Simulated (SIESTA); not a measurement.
**PdRh under changes of volume**

One of the cells (15.107 Å³/atom); the others are scaled copies at fixed shape and fractional positions:

```
CELL_PARAMETERS angstrom
1.38835 0.80156 4.52502
-1.38835 0.80156 4.52502
0.00000 -1.60313 4.52502
ATOMIC_POSITIONS crystal
Pd 0.00000 0.00000 0.00000
Rh 0.50000 0.50000 0.50000
```

The cell comes from a database or a generator and needn't be the stable form of this composition.

```yaml
Program: SIESTA 5.4.2
Functional: PBEsol
Potentials_or_basis: PseudoDojo 0.4 standard (PBEsol files)
Basis: DZP (energy shift 0.003 Ry; two zetas on semicore shells)
Grid_cutoff: 800 Ry
Energy_shift: 0.003 Ry
k_mesh: 11 × 11 × 11
Occupations: fermi-dirac, width 0.05 eV
Spin: no spin polarisation
```

```tsv
volume (Å³/atom)	energy over the lowest point (meV/atom)	pressure (GPa)
13.922	2.35	4.0
14.218	0.00	-1.2
14.515	6.69	-5.8
15.107	?	?
15.403	70.22	-16.2
15.699	102.83	-18.8
```

**Question.** What does the run at 15.107 Å³/atom give?

**Answer.** Energy over the lowest point 42.80 meV/atom; pressure -13.2 GPa.

Worked out: A Birch-Murnaghan fit of order 3 (a polynomial in V^(-2/3)) to the other rows has its minimum at 14.14 Å³/atom with B0 = V·E''(V) = 242 GPa and B' = 5.5 at fixed shape and positions, which overstates the stiffness. It gives 42.77 meV/atom at 15.107 Å³/atom, against the run's 42.80, and -dE/dV = -13.3 GPa, against -13.2.

Energies are extrapolated to zero smearing.

Caveats: the basis of atomic orbitals isn't converged, which shifts pressures, moduli and gaps.

Run times: 6 timed runs behind this (PBEsol single point; inputs of 2 atoms) took 3.8 to 5.3 min of wall time each (median 4.2 min), on one thread of Intel Xeon Platinum 8488C (Sapphire Rapids). Launch command of the longest: `siesta PdRh.fdf > PdRh.out 2>&1`. The hosts were shared, so the times are rough.
